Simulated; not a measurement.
SnO2 — Sn-119 Mössbauer parameters

Cell: a Materials Project structure (computed, not necessarily an observed phase), whose atoms a relaxation with PBE at fixed cell left in place.

```cif
data_SnO2
_symmetry_space_group_name_H-M 'P4_2/mnm'
_symmetry_Int_Tables_number 136
_cell_length_a 4.7648
_cell_length_b 4.7648
_cell_length_c 3.2075
_cell_angle_alpha 90.000
_cell_angle_beta 90.000
_cell_angle_gamma 90.000
loop_
_atom_site_label
_atom_site_type_symbol
_atom_site_symmetry_multiplicity
_atom_site_Wyckoff_symbol
_atom_site_fract_x
_atom_site_fract_y
_atom_site_fract_z
Sn Sn 2 a 0.5000 0.5000 0.5000
O O 4 f 0.1940 0.8060 0.5000
```

One atom of each set is listed.

Level of theory: DFT, PBE, plane waves and PAW, scalar-relativistic, 420 eV cutoff, Γ-centred 7×7×10 k-points, Fermi–Dirac smearing 0.01 eV.

Isomer shifts (against SnO₂) follow from the electron density at the nucleus, δ = α(ρ − ρ₀), with α = 0.099 mm s⁻¹ a₀³ and ρ₀ = 183191.44 a₀⁻³ from a line fitted to 8 measured compounds at this level of theory (rms miss 0.12 mm/s). ΔE_Q = ½eQV_zz(1 + η²/3)^½ with Q = -0.132 b for the 23.9 keV state.

(1) Give the isomer shift and quadrupole splitting of each Sn site.

Results:

(1) 

| site | atoms | first shell | ρ − ρ₀ (a₀⁻³) | δ (mm/s) | ΔE_Q (mm/s) | η |
| --- | --- | --- | --- | --- | --- | --- |
| Sn | 2 | 6 O at 2.06–2.07 Å | -0.1 | -0.01 | -0.49 | 0.71 |

The shift of Sn is typical of Sn(IV) in an ionic setting.

At this cell the PBE pressure is 7 GPa, so with PBE the cell would grow if it were relaxed. The entry's cell may itself be off. Without spin–orbit coupling (the program notes it for Sn) the gradients can shift by some per cent, and by up to a factor of two, as the program warns.

The relaxation (2 steps) took 30 s of wall time (29 s of CPU time) and 0.45 GiB at its peak, on 1 thread of Arm Neoverse N1 (aarch64; 36 cores open to the job, memory cap 3.0 GiB, no GPU), a shared host with a load of 0.9 a core.
